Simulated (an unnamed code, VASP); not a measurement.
**One calculation of Cr, two programs**

File INCAR:

```
SYSTEM = Cr
ALGO     = Normal         ! electronic algorithm
EDIFF    = 1E-6           ! SCF threshold, eV
ENCUT    = 520            ! plane-wave cutoff, eV
GGA      = PE             ! functional
ISIF     = 2              ! what is computed and relaxed
ISMEAR   = 0              ! smearing method
LASPH    = .True.         ! aspherical terms in the spheres
LCHARG   = .True.         ! write CHGCAR
LELF     = .True.         ! ELF
LREAL    = .False.        ! projectors in reciprocal space
LVHAR    = .True.       
LWAVE    = .False.        ! write WAVECAR
NBANDS   = 12             ! bands
NELM     = 100            ! most SCF steps
PREC     = Accurate       ! precision mode
SIGMA    = 0.1            ! smearing width, eV
```

Contents of KPOINTS:

```
k-points
0
Gamma
  20 20 20
  0 0 0
```

POSCAR

```
Cr
1.0
   -1.4239150034      1.4239150034      1.4239150034
    1.4239150034     -1.4239150034      1.4239150034
    1.4239150034      1.4239150034     -1.4239150034
Cr
1
Direct
    0.0000000000      0.0000000000      0.0000000000
```

Input for the unnamed code:

```yaml
crystal:
  lattice:
    - [-1.4239150041, 1.4239150041, 1.4239150041]
    - [1.4239150041, -1.4239150041, 1.4239150041]
    - [1.4239150041, 1.4239150041, -1.4239150041]
  atoms:
    - { symbol: Cr, position: [0.0, 0.0, 0.0] }
basis:
  ecutwfc: 420
kpoints:
  mp_grid: { grid: [20, 20, 20] }
  band_path:
    path:
      - [[0.0, 0.0, 0.0], [0.5, -0.5, 0.5], [0.0, 0.0, 0.5], [0.0, 0.0, 0.0], [0.25, 0.25, 0.25], [0.5, -0.5, 0.5]]
      - [[0.25, 0.25, 0.25], [0.0, 0.0, 0.5]]
    npoints: 14
hamiltonian:
  xc: pbe
scf:
  occupations: { method: gaussian, width: 0.1 }
  n_extra_bands: 6
output:
  forces: true
  stress: true
  eigenvalues: true
  populations: true
  dos: { projected: true, de: 0.02, nscf_kmesh: { grid: [30, 30, 30] } }
  bader: true
  write_density: true
  write_potential: true
  elf: true
  volumetric_format: npy
```

Alike in both runs: task single point; functional PBE; k mesh 20 × 20 × 20; occupations gaussian, width 0.1 eV; no spin polarisation.

|  | VASP | unnamed code |
| --- | --- | --- |
| version | VASP 6.6.1 | unnamed code |
| potentials or method | VASP PAW PBE potentials, release 64 (Cr_pv) | scalar-relativistic, plane waves, PAW |
| plane-wave cutoff (eV) | 520 | 420 |
| valence electrons in the cell | 12 | 14 |

|  | VASP | unnamed code | unnamed code less VASP |
| --- | --- | --- | --- |
| gap on the k mesh at the Fermi level (eV) | none | none | - |
| pressure (GPa) | -1.1 | 0.0 | +1.14 |

A gap of «none» marks a metal or a gap that the smearing closes. The two sets of potentials don't hold the same shells in valence.

Caveats: the run has no spin polarisation. Spin polarisation is off, so any magnetic state and its effect on volume and gap are missing.

How long it took:

- unnamed code: 13 s of wall time on 1 thread of an Intel Xeon Platinum 8559C (Emerald Rapids), started by `dft run input.yaml --threads 1 --pin off --max-ram 2560MiB --backend cpu --events-out ev --progress --plain --runs-dir out`.

Each run was timed once on a host shared with other jobs, which can slow it. A time includes anything else that the run computed. The unnamed code was a development build. These times show the scale of the cost.
